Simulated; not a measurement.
Stability checks on a candidate for Nb3B2

It was relaxed at this level from a Materials Project cell.

Method: DFT PBE, scalar-relativistic, plane waves, PAW. Plane waves to 420 eV, a 6×6×12 mesh through Γ for the 10-atom cell and 0.10 eV Gaussian smearing; no spin polarisation.

```xyz
10
Lattice="6.2159 0.0000 0.0000 0.0000 6.2159 0.0000 0.0000 0.0000 3.2997" Properties=species:S:1:pos:R:3 pbc="T T T"
Nb    0.0000    0.0000    0.0000
Nb    3.1080    3.1080    0.0000
Nb    5.1076    1.9997    1.6499
Nb    4.2163    5.1076    1.6499
Nb    1.9997    1.1083    1.6499
Nb    1.1083    4.2163    1.6499
B     3.7630    0.6551    0.0000
B     5.5609    3.7630    0.0000
B     0.6551    2.4529    0.0000
B     2.4529    5.5609    0.0000
```

Energies over the elements count from the elements' standard structures at the same level, with no fitted energy shifts.

**Question.** These tests were run: energy against the elements; phonons on a 1×1×2 q mesh; elastic tensor. What do they show?

**Answer.**

```tsv
test	result
energy against the elements	−0.66 eV/atom
phonons on a 1×1×2 q mesh	no imaginary mode on the mesh
elastic tensor	least eigenvalue 148 GPa
```

It fails none of these tests. Competing phases weren't compared here.

The run for the phonons used a 6×6×12 k mesh and Fermi–Dirac smearing of 0.15 eV. The run for the elastic tensor used a 6×6×12 k mesh and Fermi–Dirac smearing of 0.15 eV.

Wall-clock times, where recorded: PBE single point (2 runs, 10 atoms), 4.2 to 18 s each; PBE cell relaxation (10 atoms), 86 s; PBE elastic-constant run (10 atoms), 16 min; PBE phonon run, 20 min. They ran on one thread of Intel Xeon 6975P-C (Granite Rapids). The times give a sense of scale, and aren't a controlled comparison. The hosts were shared, so the times are rough. The program was a development build.
